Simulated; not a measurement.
**WO3 with nitrogen replacing W: do the settings matter for the field gradients?**

This input was run with an electronic-structure code:

```yaml
crystal:
  lattice:
    - [-3.7014676423, 6.411130019, 3.80639012]
    - [7.4029352846, 0.0, 3.80639012]
    - [3.7014676423, 6.411130019, 0.0]
  atoms:
    - { symbol: "N", position: [0.0, 0.0, 0.5] }
    - { symbol: W, position: [0.5, 0.5, 0.0] }
    - { symbol: W, position: [0.25, 0.75, 0.25] }
    - { symbol: W, position: [0.75, 0.25, 0.75] }
    - { symbol: W, position: [0.75, 0.25, 0.25] }
    - { symbol: W, position: [0.25, 0.75, 0.75] }
    - { symbol: O, position: [0.10711388, 0.89288612, 0.32134164] }
    - { symbol: O, position: [0.60711388, 0.39288612, 0.82134164] }
    - { symbol: O, position: [0.10711388, 0.89288612, 0.67865836] }
    - { symbol: O, position: [0.60711388, 0.39288612, 0.17865836] }
    - { symbol: O, position: [0.89288612, 0.10711388, 0.67865836] }
    - { symbol: O, position: [0.39288612, 0.60711388, 0.17865836] }
    - { symbol: O, position: [0.71422776, 0.28577224, 0.5] }
    - { symbol: O, position: [0.21422776, 0.78577224, 0.0] }
    - { symbol: O, position: [0.5, 0.0, 0.0] }
    - { symbol: O, position: [0.0, 0.5, 0.5] }
    - { symbol: O, position: [0.0, 0.5, 0.0] }
    - { symbol: O, position: [0.5, 0.0, 0.5] }
    - { symbol: O, position: [0.25, 0.25, 0.25] }
    - { symbol: O, position: [0.75, 0.75, 0.75] }
    - { symbol: O, position: [0.28577224, 0.71422776, 0.5] }
    - { symbol: O, position: [0.78577224, 0.21422776, 0.0] }
    - { symbol: O, position: [0.89288612, 0.10711388, 0.32134164] }
    - { symbol: O, position: [0.39288612, 0.60711388, 0.82134164] }
total_charge: -1
kpoints:
  mp_grid: { grid: [4, 4, 4] }
scf:
  occupations: { method: fermi_dirac, width: 0.01 }
hamiltonian:
  xc: pbe
  pseudopotentials: { kind: paw }
  hubbard: { sites: [{ species: W, l: d, u_eff: 6.0 }], double_counting: fll }
output:
  forces: true
  stress: true
  populations: true
  efg:
    quadrupole_moments_barn: { "N": 0.02044, O: -0.02558 }
    contact_densities: true
basis:
  ecutwfc: "200 eV"
```

```sh
dft run input.yaml --threads 1 --pin off --max-ram 3072MiB --backend cpu --events-out ev --progress --plain --runs-dir out
```

It converged. Of its output the block on the nuclei alone is shown, without the SCF iterations, energies, forces and stress (one atom of each set):

```
--- PAW observables at the nuclei: V_zz in 10²¹ V/m², potentials from the cell's mean, atoms counted from 1 ---
  atom   1  N  V_zz =    +0.293763   η = 0.1905   by run symmetry: allowed   C_q = +0.1452 MHz
            electrostatic potential = -504.990086 V   contact ρ = 1439.337777 e/Å³
  atom   2  W  V_zz =   -10.739528   η = 0.3123   by run symmetry: allowed
            electrostatic potential = -14792.534179 V   contact ρ = 8822182.435351 e/Å³
  atom   3  W  V_zz =   -12.172366   η = 0.4665   by run symmetry: allowed
            electrostatic potential = -14792.421531 V   contact ρ = 8822177.319732 e/Å³
  atom   7  O  V_zz =    -5.698293   η = 0.8414   by run symmetry: allowed   C_q = +3.5245 MHz
            electrostatic potential = -613.333857 V   contact ρ = 2164.742332 e/Å³
  atom   8  O  V_zz =    +2.002205   η = 0.9875   by run symmetry: allowed   C_q = -1.2384 MHz
            electrostatic potential = -613.149172 V   contact ρ = 2161.063876 e/Å³
  atom  13  O  V_zz =    +2.692385   η = 0.2577   by run symmetry: allowed   C_q = -1.6653 MHz
            electrostatic potential = -613.406954 V   contact ρ = 2160.560880 e/Å³
  atom  14  O  V_zz =    +2.360006   η = 0.0618   by run symmetry: allowed   C_q = -1.4597 MHz
            electrostatic potential = -613.339664 V   contact ρ = 2160.683929 e/Å³
  atom  15  O  V_zz =    -2.671149   η = 0.4437   by run symmetry: allowed   C_q = +1.6522 MHz
            electrostatic potential = -613.033876 V   contact ρ = 2160.762809 e/Å³
  atom  19  O  V_zz =    +5.282446   η = 0.1625   by run symmetry: allowed   C_q = -3.2673 MHz
            electrostatic potential = -613.206805 V   contact ρ = 2164.778465 e/Å³
```

(1) Can these gradients be trusted, and how do they compare with a run on standard settings?

## Answers

(1) Not as converged values. Against the standard input the change is `basis.ecutwfc`: not typed → 200 eV; `hamiltonian.hubbard`: not typed → {sites: [{species: W, l: d, u_eff: 6.0}], double_counting: fll}. A site carries the number of its first atom; V_zz in 10²¹ V/m².

| site | atom | V_zz standard | η standard | V_zz here | η here |
| --- | --- | --- | --- | --- | --- |
| N | 1 | -0.65 | 0.72 | 0.29 | 0.19 |
| W2 | 2 | -12.82 | 0.34 | -10.74 | 0.31 |
| W3 | 3 | -11.38 | 0.60 | -12.17 | 0.47 |
| O7 | 7 | -8.26 | 0.83 | -5.70 | 0.84 |
| O8 | 8 | 2.34 | 0.89 | 2.00 | 0.99 |
| O13 | 13 | 3.11 | 0.55 | 2.69 | 0.26 |
| O14 | 14 | 2.61 | 0.18 | 2.36 | 0.06 |
| O15 | 15 | -2.95 | 0.39 | -2.67 | 0.44 |
| O19 | 19 | 7.94 | 0.01 | 5.28 | 0.16 |

The largest change of V_zz along a kept axis is on O19, from 7.94 to 5.28. The whole tensor moves most on W2, by 4.90 along its most changed direction. In per cent, |V_zz| changes by -16 to +7 on W, -33 to -9 on O (all sites that start above 2). Where |V_zz| stays above 0.1 and the axes keep their order, η moves most on O13, from 0.55 to 0.26. On W2 V_xx and V_yy change places (or their axes turn by over 50°), so the two values of η hide a larger change. On N the largest principal value lies along another axis in the second run, so the two V_zz can't be compared directly. Its pressure is 11 GPa, against 0 GPa in the reference run. SCF iterations: 14 and 16. New warnings: cutoff below recommended, filled band counts differ across k points. In the changed run the cutoff of 200 eV lies below the one recommended for these PAW files, so its values aren't converged ones.

On the reference run: The run isn't spin-polarised, and a state with spin may lie lower. The defect repeats with the cell of 24 atoms, so it feels its images: sites between two images don't show the values beside a lone defect, and zeros or small values of η there can come from the images' arrangement. O and W carry a gradient in the pure host already, so the values there aren't the defect's effect alone. A uniform background compensates the cell's charge. The defect cell has no gap above 0.1 eV on its mesh, so the values can hang on the smearing and the k-mesh. Without spin–orbit coupling the gradients at and beside W can be off by some per cent, at some sites by more. The neighbours have not yet relaxed around the defect (largest force 2.7 eV/Å), so a real crystal will differ.

Of two timed runs behind this (inputs of 24 atoms), the shorter took 43 s of wall time and the longer 85 s, on one thread of Intel Xeon Platinum 8259CL (Skylake/Cascade Lake). The machines were shared with other jobs. The program was a development build.
